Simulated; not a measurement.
Ta4GaSe8: pressure against volume

A database entry relaxed whole under r2SCAN (F-43m):

```xyz
13
Lattice="0.0000 5.2228 5.2228 5.2228 0.0000 5.2228 5.2228 5.2228 0.0000" Properties=species:S:1:pos:R:3 pbc="T T T"
Ta    6.2882    6.2882    6.2882
Ta    6.2882    4.1574    4.1574
Ta    4.1574    4.1574    6.2882
Ta    4.1574    6.2882    4.1574
Ga    0.0000    0.0000    0.0000
Se    3.8109    3.8109    3.8109
Se    3.8109    6.6346    6.6346
Se    6.6346    6.6346    3.8109
Se    6.6346    3.8109    6.6346
Se    9.0370    9.0370    9.0370
Se    9.0370    6.6313    6.6313
Se    6.6313    6.6313    9.0370
Se    6.6313    9.0370    6.6313
```

The cell was scaled uniformly, its shape held, and the atoms relaxed at each volume with plane-wave PAW DFT (r2SCAN, 500 eV, 6×6×6 Γ-centred mesh, fermi-dirac occupations of width 0.100 eV; no spin, no spin-orbit coupling). One row is withheld.

```tsv
volume (Å³/atom)	energy over the lowest (meV/atom)	pressure (GPa)
20.602	21.8	5.82
21.041	9.1	3.63
21.479	2.1	1.71
21.917	0.0	0.00
22.356	?	?
22.794	8.5	-2.84
23.232	18.1	-4.00
```

Q: Fit the pressures of the other rows to the third-order Birch-Murnaghan form.

A: With f = [(V₀/V)^(2/3) − 1]/2 and P = 3B₀f(1 + 2f)^(5/2)[1 + 3(B₀′ − 4)f/2], least squares gives V₀ = 21.92 Å³ an atom, B₀ = 80.1 GPa and B₀′ = 5.2; the rows miss the fit by less than 0.01 GPa. The slope of the energies differs from these pressures by 0.09 GPa, since they are taken to zero smearing while pressures follow the free energy.

Q: What does the withheld row hold?

A: The fit gives -1.51 GPa at 22.356 Å³; the run gave -1.51 GPa and 2.3 meV an atom.

Caveats: the shape of the cell was held; 0 K, fixed nuclei; the symmetry was kept, and this need not be the phase that is stable at 0 K; one mesh for all volumes; pressure is positive in compression.

Time and hardware: 8 timed runs behind this (inputs of 13 atoms) needed 85 s to 3.6 min of wall time each (median 2.4 min), on 4 threads of Arm Neoverse V2 or Intel Xeon Platinum 8375C (Ice Lake). Launch command: `dft run input.yaml --threads 4 --pin off --max-ram 10240MiB --backend cpu --events-out ev --progress --plain --runs-dir out`. The hosts were shared with other jobs. The program was a development build.
